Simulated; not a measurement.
NiSi: pressure against volume

NiSi, P2_13, a = 4.519 Å. This isn't the usual stable structure of the compound. The program: PBE, PAW, 420 eV, Γ-centred 8×8×8 mesh on 8 atoms, Gaussian smearing 0.10 eV; no spin polarisation. Shape and atoms are relaxed at each volume; pressure is positive in compression.

```tsv
V (Å³/atom)	P (GPa)
10.149	?
10.495	21.29
10.841	12.95
11.187	5.94
11.533	0.01
11.878	-4.93
12.224	-9.06
12.686	-13.39
```

**Question.** Take V0 = 11.533 Å³/atom, count pressures from its P0 = 0.01 GPa, fit the third-order Birch–Murnaghan form to the other rows, and predict the missing pressure.

**Answer.** With the Eulerian strain f = ½[(V0/V)^(2/3) − 1] and y = (P − P0)/[3f(1 + 2f)^(5/2)], the form is the line y = B0 + 1.5 B0 (B0′ − 4) f. Rows (f, y): 0.03245, 186.8; 0.02106, 184.7; 0.01026, 183.1; -0.00973, 177.8; -0.01902, 175.1; -0.03077, 170.1. Means f = 0.0007083, y = 179.60; Σ(Δf)² = 0.003002, ΣΔfΔy = 0.7724; the slope is their ratio. y = 179.4 + 257.3 f GPa, so B0 = 179.4 GPa and B0′ = 4 + 2 × (257.3)/(3 × 179.4) = 4.96. At V = 10.149, f = 0.04448, y = 190.84 and P = 31.52 GPa. The run gave 31.21 GPa, so the fit is 0.31 GPa too high, a small miss on the scale of the series.

Cost: 8 runs of about 9.8 core-minutes in all, on Arm Neoverse V1 (shared hosts).